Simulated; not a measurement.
A vibration from a frozen displacement in TiHg

Theory: DFT r2SCAN, scalar-relativistic, plane waves, PAW. The runs took a 500 eV cutoff, a Γ-centred 16×16×12 mesh and Gaussian smearing (0.15 eV). Spin–orbit coupling is left out, which matters for the heavy elements here. No spin polarisation. Energies are free energies at this smearing, counted from the undisturbed cell; pressure is positive in compression.

The starting cell (as given, not relaxed at this level; it stands at 0.2 GPa, and it needn't be the usual structure):

```yaml
crystal:
  lattice:
    - [3.00900, 0.00000, 0.00000]
    - [0.00000, 3.00900, 0.00000]
    - [0.00000, 0.00000, 4.04100]
  atoms:
    - { symbol: Ti, position: [0.50000, 0.50000, 0.50000] }
    - { symbol: Hg, position: [0.00000, 0.00000, 0.00000] }
```

Every Hg atom is moved by x along the Cartesian unit vector (-0.513, -0.513, -0.689); the cell and all other atoms stay fixed. The cell's volume is 36.59 Å³; the moved atoms weigh 200.592 u together and the others 47.867 u. Some rows repeat others by symmetry and weren't run.

```
  x (Å)  ΔE (meV/cell) total force on the moved atoms along the move (eV/Å) pressure (GPa)
-0.5000         680.87                                                3.3830         10.7642
-0.4375         491.77                                                2.6890          8.0666
-0.3750         342.42                                                2.1072          5.8354
-0.3125         226.48                                                1.6166          4.0256
-0.2500         138.80                                                1.2002          2.6002
-0.1250          32.48                                                0.5323          0.7877
 0.0000           0.00                                                0.0000          0.2117
 0.1250          32.48                                               -0.5323          0.7877
 0.2500         138.80                                               -1.2002          2.6002
 0.3125         226.48                                               -1.6166          4.0256
 0.3750         342.42                                               -2.1072          5.8354
 0.4375         491.77                                               -2.6890          8.0666
 0.5000         680.87                                               -3.3830         10.7642
```

Question: What frequency belongs to this motion?

Answer: The force constant is k = −dF/dx = 4.258 eV/Å², from the parabola through x = -0.1250, 0 and 0.1250. In every cell the moved atoms swing against the rest, so the mass is μ = m₁m₂/(m₁ + m₂) = 38.645 u, and ν̃ = 521.5 cm⁻¹ × √(|k|/μ) = 173 cm⁻¹. Steps this long are already anharmonic: the energies of the same points give k = 4.157 eV/Å², so the harmonic k is uncertain by that gap or more. The pattern needn't be a normal mode: ν̃² is then a weighted mean of the squared nonzero frequencies at the zone centre of this cell, so it lies between the lowest and the highest of them.

Question: How far does the harmonic law reach?

Answer: At x = -0.500 Å, kx²/2 = 532.30 meV against the computed 680.87 meV (+27.9 %): the well stiffens in this direction at large amplitude.

Question: The pressure changes with x². What does that say about the frequency under compression?

Answer: With E = k(V)x²/2, k ∝ V^(−2γ) and x scaling with the cell as V^(1/3), P − P0 = −∂E/∂V = (2γ − 2/3) ΔE/V. At x = 0.2500 Å, V(P − P0) = 36.59 × 2.38857 / 160.2 eV = 545.46 meV and ΔE = 138.80 meV, so γ = 1/3 + V(P − P0)/(2ΔE) = 2.30. This is the Grüneisen parameter of the motion under uniform scaling of the cell: shrinking the cell evenly by 1 % in volume raises the frequency by about 2.30 %.

In a metal these slopes depend on the k mesh and the smearing.

Run times: 7 of the runs behind this (r2SCAN single point; inputs of 2 atoms) took 29 s to 1.7 min of wall time each (median 98 s), on one thread of Arm Neoverse V2. Launch command: `dft run input.yaml --threads 1 --pin off --max-ram 2560MiB --backend cpu --events-out ev --progress --plain --runs-dir out`. The hosts were shared, and the program was a development build.
